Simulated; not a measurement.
# Cu3N (Pm-3m): settings compared, part 2 of 2

Earlier steps stand in the parts before.

## Step 4: Relaxation of cell and atoms, BLYP+D4

File input.yaml:

```yaml
crystal:
  lattice:
    - [3.807, 0.0, 0.0]
    - [0.0, 3.807, 0.0]
    - [0.0, 0.0, 3.807]
  atoms:
    - { symbol: Cu, position: [0.0, 0.0, 0.5] }
    - { symbol: Cu, position: [0.0, 0.5, 0.0] }
    - { symbol: Cu, position: [0.5, 0.0, 0.0] }
    - { symbol: "N", position: [0.0, 0.0, 0.0] }
hamiltonian:
  xc: blyp
  pseudopotentials: { kind: paw }
  dispersion: d4
kpoints:
  mp_grid: { grid: [7, 7, 7] }
scf:
  occupations: { method: fermi_dirac, width: 0.05 }
output:
  forces: true
  stress: true
  write_density: true
  write_potential: true
  elf: true
  volumetric_format: npy
relax:
  f_tol: 0.01
  max_steps: 40
  cell: { stress_tol: 0.05 }
```

Potentials or basis: built-in PAW.

Launch:

```
$ dft run input.yaml --threads 2 --pin off --max-ram 5632MiB --backend cpu --events-out ev --progress --plain --runs-dir out
```

The log of the run:

```text
Warning: RAYON_NUM_THREADS=2 ignored (pool sized by the plan → 2); use --threads N
Engine: dft, x86_64-unknown-linux-gnu
Pseudopotentials: kind: paw
Pseudopotential: Cu, paw, valence charge 19, recommended cutoff 420 eV (normal), Cu.paw
Pseudopotential: N, paw, valence charge 5, recommended cutoff 420 eV (normal), N.paw
Functional definition: BLYP
  parameter beta = 0.0042
  parameter a = 0.04918
[... 108 lines left out ...]
  k-point 2: bands = ["-100.7181", "-100.7134", "-100.7123", "-58.3879", "-58.3879", "-58.3876", "-58.1034", "-58.1019", "-58.1019", "-58.0996", "-58.0996", "-58.0988", "-4.8613", "5.0435", "6.4396", "6.4396", "7.1361", "7.8622", "8.2053", "8.2697", "8.2697", "8.5034", "9.1637", "9.2344", "9.3151", "9.3151", "9.4597", "9.6975", "9.8411", "10.0774", "10.0774", "13.3605", "15.3984", "17.4993", "18.7182", "18.7182", "21.0447", "21.1297"]
  k-point 19: bands = ["-100.7148", "-100.7145", "-100.7145", "-58.4241", "-58.3684", "-58.3684", "-58.1175", "-58.1173", "-58.1173", "-58.0856", "-58.0856", "-58.0854", "-3.8552", "4.0360", "4.0360", "4.0531", "8.1021", "8.6232", "8.6421", "8.6421", "8.7024", "8.7024", "8.7270", "9.4657", "9.4657", "9.6660", "9.6660", "9.8065", "10.8971", "11.4438", "11.4438", "13.1442", "13.1442", "13.2981", "18.6986", "19.0683", "19.5294", "19.5294"]
--- Relaxed structure (3 steps of the walk, 3 accepted, 1 SCFs on fresh bases) ---
  F+E_penalty+E_count = -20289.85270811 eV   max|allowed force component| = 8.341e-30 eV/Å   (the final SCF, on the basis selected at the relaxed cell)
  cell:  # Å, volume = 54.9744 Å³
    - [3.802362058143228, 1.6049416203226965e-35, -6.419766481290786e-35]
    - [0.0, 3.802362058143228, 0.0]
    - [-6.419766481290786e-35, 0.0, 3.802362058143228]
  atoms:
    - { symbol: Cu, position: [-6.587132328277287e-38, 2.2437419531272996e-37, 0.5] }
    - { symbol: Cu, position: [-6.587132329044111e-38, 0.5, -3.2935661698899567e-38] }
    - { symbol: Cu, position: [0.5, -1.0498242165517765e-37, -3.2935661698900324e-38] }
    - { symbol: N, position: [6.587132319841994e-38, -3.0877182842239073e-38, 3.2935661710402217e-38] }
```

v_z.tsv:

```text
# z_ang	v_es[eV]	v_tot[eV]
# format = dft-planar-average/11
# xc	blyp
# density_cutoff_ev	1680
# datasets	Cu=:simpson_from_first_knot:soft:shift=-770083	N=:simpson_from_first_knot:soft:shift=-43010
# lattice	3.802362058	0.000000000	-0.000000000
# lattice	0.000000000	3.802362058	0.000000000
# lattice	-0.000000000	0.000000000	3.802362058
# sites	4
# site	29	-0.000000000	0.000000000	1.901181029
# site	29	-0.000000000	1.901181029	-0.000000000
# site	29	1.901181029	0.000000000	-0.000000000
# site	7	0.000000000	-0.000000000	0.000000000
0.000000	-7.092718e0	-2.131445e1
0.140828	-6.247183e0	-2.022102e1
0.281656	-3.811315e0	-1.707906e1
0.422485	-1.319143e-1	-1.241387e1
0.563313	4.121827e0	-7.011771e0
0.704141	7.925978e0	-2.056977e0
0.844969	1.041203e1	1.519495e0
0.985798	1.145490e1	3.465422e0
1.126626	1.133131e1	3.720656e0
1.267454	1.042351e1	2.820878e0
1.408282	9.156943e0	1.418566e0
1.549110	7.972654e0	1.899781e-2
1.689939	7.138403e0	-1.007054e0
1.830767	6.722880e0	-1.535984e0
1.971595	6.722880e0	-1.535984e0
2.112423	7.138403e0	-1.007054e0
2.253252	7.972654e0	1.899781e-2
2.394080	9.156943e0	1.418566e0
2.534908	1.042351e1	2.820878e0
2.675736	1.133131e1	3.720656e0
2.816564	1.145490e1	3.465422e0
2.957393	1.041203e1	1.519495e0
3.098221	7.925978e0	-2.056977e0
3.239049	4.121827e0	-7.011771e0
3.379877	-1.319143e-1	-1.241387e1
3.520706	-3.811315e0	-1.707906e1
3.661534	-6.247183e0	-2.022102e1
```

Wall time 13 s (2 threads of Intel Xeon at 2.50GHz (Skylake/Cascade Lake), shared host); peak memory 0.39 GiB.

Results:

```yaml
Free_energy: -20289.8527 eV
Relaxed_volume: 13.74 Å³/atom
Relaxed_cell: a = 3.802 Å, b = 3.802 Å, c = 3.802 Å, α = 90.00°, β = 90.00°, γ = 90.00°
Space_group_after_relaxing_to_0.05_Å: Pm-3m (No. 221)
Energy_gained_by_relaxing: 0.1 meV/atom
Ionic_steps: 4
Pressure_after_relaxing: 0.0 GPa
Band_gap_on_the_k_mesh: 1.13 eV, indirect (least direct gap 1.50 eV)
```

Step by step:
```
step  energy change (eV)  largest force (eV/Å)  volume (Å³)
   1              0.0000                0.0000        55.18
   2             -0.0003                0.0000        55.09
   3             -0.0006                0.0000        54.97
   4             -0.0003                0.0000        54.97
```

Final structure:
```xyz
4
Lattice="3.8024 0.0000 0.0000 0.0000 3.8024 0.0000 0.0000 0.0000 3.8024" Properties=species:S:1:pos:R:3 pbc="T T T"
Cu    0.0000    0.0000    1.9012
Cu    0.0000    1.9012    0.0000
Cu    1.9012    0.0000    0.0000
N     0.0000    0.0000    0.0000
```

Caveat: odd divisions of the mesh miss points on the zone boundary, where band edges often lie, so the gap on the mesh can be too wide; the plane-wave basis is chosen anew once the cell has moved, so the energies of steps on either side of that aren't comparable; the PAW data sets come from PBE, with cores solved anew for the run's functional, which leaves a small shift of forces and pressure.

## Step 5: Overview

| level | gap on the mesh (eV) | pressure (GPa) | relaxed volume (Å³/atom) |
| --- | --- | --- | --- |
| PBE+D4 | 0.94 | 0.0 | 13.54 |
| BLYP+D3(BJ) | 1.11 | 0.0 | 13.57 |
| BLYP+D4 | 1.13 | 0.0 | 13.74 |

Alike in all rows: task relaxation of cell and atoms; potentials or basis built-in PAW; no spin polarisation; cell relaxed; k mesh 7 × 7 × 7; cutoff (eV) 420; smearing fermi-dirac 0.05 eV.

Caveats: odd divisions of the mesh miss points on the zone boundary, where band edges often lie, so the gap on the mesh can be too wide; the plane-wave basis is chosen anew once the cell has moved, so the energies of steps on either side of that aren't comparable; the PAW data sets come from PBE, with cores solved anew for the run's functional, which leaves a small shift of forces and pressure (some runs).

Absolute energies hang on the potentials; compare differences alone.
